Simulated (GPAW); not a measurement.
**Ge: relaxation of cell and atoms with PBEsol**

The system is Ge.

```
Ge
1.0
    -2.57449    2.57449    1.39741
     2.57449   -2.57449    1.39741
     2.57449    2.57449   -1.39741
Ge
2
Direct
  0.50000 0.50000 0.00000
  0.25000 0.75000 0.50000
```

This isn't the form of Ge at room conditions, which is diamond.

* Program: GPAW 26.7.0
* Task: relaxation of cell and atoms
* Functional: PBEsol
* Potentials or basis: PAW data sets generated in the run's folder for this functional
* Cutoff: 600 eV
* Basis: pw
* k mesh: 9 × 9 × 9
* Occupations: fermi-dirac, width 0.05 eV
* Spin: no spin polarisation
* Target pressure: 2 GPa
* Maxiter: 150
* Optimizer: BFGS
* Fmax: 0.02 eV/Å
* Max steps: 60
* Target pressure: 2 GPa
* Convergence: density=1e-05 forces=0.0001

- Relaxed volume: 17.89 Å³/atom
- Relaxed cell: a = 3.854 Å, b = 3.854 Å, c = 3.854 Å, α = 97.39°, β = 97.39°, γ = 137.96°
- Space group after relaxing (to 0.05 Å): I4_1/amd (No. 141)
- Energy change on relaxing (the enthalpy is what falls): +2.5 meV/atom
- Ionic steps: 3
- Pressure after relaxing: 2.1 GPa
- Band gap on the k mesh: none (metal or under the smearing width)

Stress tensor (GPa, compression positive):
```
2.16 0.00 0.00
0.00 2.16 0.00
0.00 0.00 1.97
```

Step by step:
```csv
step,energy change (eV),largest force (eV/Å),pressure (GPa),volume (Å³)
1,0.0000,0.0000,-0.83,37.05
2,-0.0009,0.0000,-0.28,36.79
3,0.0049,0.0000,2.10,35.78
```

Final structure:
```
Ge
1.0
    -2.54366    2.54366    1.38237
     2.54366   -2.54366    1.38237
     2.54366    2.54366   -1.38237
Ge
2
Direct
  0.50000 0.50000 0.00000
  0.25000 0.75000 0.50000
```

Levels at points of the mesh, in eV from the Fermi level:
| k point | band 1 | band 2 | band 3 | band 4 | band 5 | band 6 | band 7 |
| --- | --- | --- | --- | --- | --- | --- | --- |
| (0.00, 0.00, 0.00) | -13.65 | -3.96 | -2.46 | -2.46 | 3.12 | 7.84 | 7.84 |

It took 51 s on 1 thread of Arm Neoverse V2, with other jobs on the host, peak memory 0.21 GiB.

Caveat: the real-space grid changes only in steps as the cell moves.
